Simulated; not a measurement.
TlCoF3:

```
Tl Co F
1.0
     4.20032    0.00000    0.00000
     0.00000    4.20032    0.00000
     0.00000    0.00000    4.20032
Tl Co F
1 1 3
Direct
  0.00000 0.00000 0.00000
  0.50000 0.50000 0.50000
  0.50000 0.50000 0.00000
  0.50000 0.00000 0.50000
  0.00000 0.50000 0.50000
```

The cell comes from a database or a generator and needn't be the stable form of this composition.

Base run:

* Program: an electronic-structure code
* Functional: PBE
* Potentials or basis: built-in PAW
* Cutoff: 420 eV (not typed: the program's choice for these potentials)
* k mesh: 5 × 5 × 5
* Occupations: fermi-dirac, width 0.05 eV
* Spin: collinear spin, ferromagnetic start
* Starting moments: [0.0, 3.0, 0.0, 0.0, 0.0] μB
* Fixed moment: 3 μB

Its results: pressure -0.8 GPa; site moments Tl -0.00; Co +2.59; F +0.09 μB.

Task: After a change of settings the same cell gave: pressure -1.9 GPa; site moments Tl -0.00; Co +2.21; F +0.05 μB. Which change was it?
A. fixed moment from 3 μB to 2.5 μB; moments at the start from [0.0, 3.0, 0.0, 0.0, 0.0] to [0.0, 2.5, 0.0, 0.0, 0.0]
B. fixed moment from 3 μB to 1.5 μB; moments at the start from [0.0, 3.0, 0.0, 0.0, 0.0] to [0.0, 1.5, 0.0, 0.0, 0.0]
C. fixed moment from 3 μB to 2 μB; moments at the start from [0.0, 3.0, 0.0, 0.0, 0.0] to [0.0, 2.0, 0.0, 0.0, 0.0]
D. fixed moment from 3 μB to 1 μB; moments at the start from [0.0, 3.0, 0.0, 0.0, 0.0] to [0.0, 1.0, 0.0, 0.0, 0.0]

Result: A.

Caveats: the total moment is fixed, so each spin has its own Fermi level; a cell with one magnetic atom can't hold antiferromagnetic order, which such compounds often take; the thresholds are loose for stress.

Run times: 7 timed runs behind this (PBE single point; inputs of 5 atoms) took 1.1 to 2 s of wall time each (median 1.6 s), on 2 threads of Intel Xeon 6975P-C (Granite Rapids). Launch command: `dft run input.yaml --threads 2 --pin off --max-ram 5632MiB --backend cpu --events-out ev --progress --plain --runs-dir out`. The hosts were shared with other jobs. The program was a development build.
